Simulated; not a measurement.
**YAu: further runs on the relaxed cell**

An exercise on one series of results from a longer session: the logs are not shown, and one member is left open.

Program: an electronic-structure code. Level of theory: DFT PBE, scalar-relativistic, plane waves, PAW. These are calculated values, not measurements.

1 further run of the same task is left out (set aside as unsound or not needed).

## The structure to begin with

It takes space group Pm-3m (No. 221, cubic). The conventional cell has a = 3.604 Å, b = 3.604 Å, c = 3.604 Å, α = 90.00°, β = 90.00°, γ = 90.00°. Around Y (site symmetry m-3m) lie 8 Au at 3.12 Å. Au (site symmetry m-3m) has 8 Y at 3.12 Å as nearest neighbours.

As a file:

```cif
data_structure
_symmetry_space_group_name_H-M 'P 1'
_symmetry_Int_Tables_number 1
_cell_length_a 3.6045
_cell_length_b 3.6045
_cell_length_c 3.6045
_cell_angle_alpha 90.000
_cell_angle_beta 90.000
_cell_angle_gamma 90.000
_cell_volume 46.83
loop_
_atom_site_label
_atom_site_type_symbol
_atom_site_fract_x
_atom_site_fract_y
_atom_site_fract_z
_atom_site_occupancy
Y1 Y 0.50000 0.50000 0.50000 1
Au1 Au 0.00000 0.00000 0.00000 1
```

This cell was relaxed beforehand with the same method: volume 23.42 Å³/atom, gap on the mesh none (metal).

Set-up of the first run:

File input.yaml:

```yaml
crystal:
  lattice:
    - [3.6044859024, 0.0, 0.0]
    - [0.0, 3.6044859024, 0.0]
    - [0.0, 0.0, 3.6044859024]
  atoms:
    - { symbol: "Y", position: [0.5, 0.5, 0.5] }
    - { symbol: Au, position: [0.0, 0.0, 0.0] }
basis:
  ecutwfc: 420
kpoints:
  mp_grid: { grid: [12, 12, 12] }
  band_path:
    path:
      - [[0.0, 0.0, 0.0], [0.0, 0.5, 0.0], [0.5, 0.5, 0.0], [0.0, 0.0, 0.0], [0.5, 0.5, 0.5], [0.0, 0.5, 0.0]]
      - [[0.5, 0.5, 0.5], [0.5, 0.5, 0.0]]
    npoints: 14
hamiltonian:
  xc: pbe
scf:
  occupations: { method: gaussian, width: 0.1 }
  n_extra_bands: 6
output:
  forces: true
  stress: true
  eigenvalues: true
  populations: true
  dos: { projected: true, de: 0.02, nscf_kmesh: { grid: [18, 18, 18] } }
  bader: true
  write_density: true
  write_potential: true
  elf: true
  volumetric_format: npy
```

On the command line:

```bash
$ dft run input.yaml --threads 1 --pin off --max-ram 2560MiB --backend cpu --events-out ev --progress --plain --runs-dir out
```

Steps of the session up to this table: Static run: bands, density of states and charges; The cell as listed, for comparison; Volume × 0.97; Volume × 1.03; Point at V/V0 = 0.94; The cell scaled to 1.06 of its volume; The cell scaled to 0.91 of its volume; Point at V/V0 = 1.10; The cell scaled to 0.88 of its volume.

One of the session's tables, all rows but one given; the rest of the session is left out.

It belongs to the step «Energy against volume». 

| volume (Å³/atom) | energy above the lowest point (meV/atom) | pressure (GPa) |
| --- | --- | --- |
| 20.605 | 115.0 | 14.70 |
| 21.308 | ? | ? |
| 22.010 | 25.5 | 6.15 |
| 22.713 | 6.0 | 2.82 |
| 23.415 | 0.0 | -0.01 |
| 24.118 | 5.5 | -2.41 |
| 24.820 | 20.7 | -4.43 |
| 25.757 | 53.5 | -6.65 |

**Question.** Estimate the row for volume (Å³/atom) = 21.308.

Worked estimate for «energy above the lowest point (meV/atom)». A straight line through the neighbours (20.605, 115.0) and (22.010, 25.5) gives 115.0 + (25.5 − 115.0) × (21.308 − 20.605) / (22.010 − 20.605) = 70.2; a parabola fitted to 3 rows on both sides gives 61.8.

The run gave: energy above the lowest point (meV/atom): 60.9; pressure (GPa): 10.08. In «energy above the lowest point (meV/atom)» the line misses by +9.3 and the parabola by +0.9.

To keep in mind: The projections leave out shells that the potentials don't hold, such as empty d states.

Wall times with 2 atoms in the input, where recorded: PBE single point (9 runs), 5.1 to 21 s each; PBE cell relaxation, 20 s. They ran on one thread of Arm Neoverse N1 or Arm Neoverse V1. Each time covers all that its run computed. The hosts were shared, and the program was a development build.
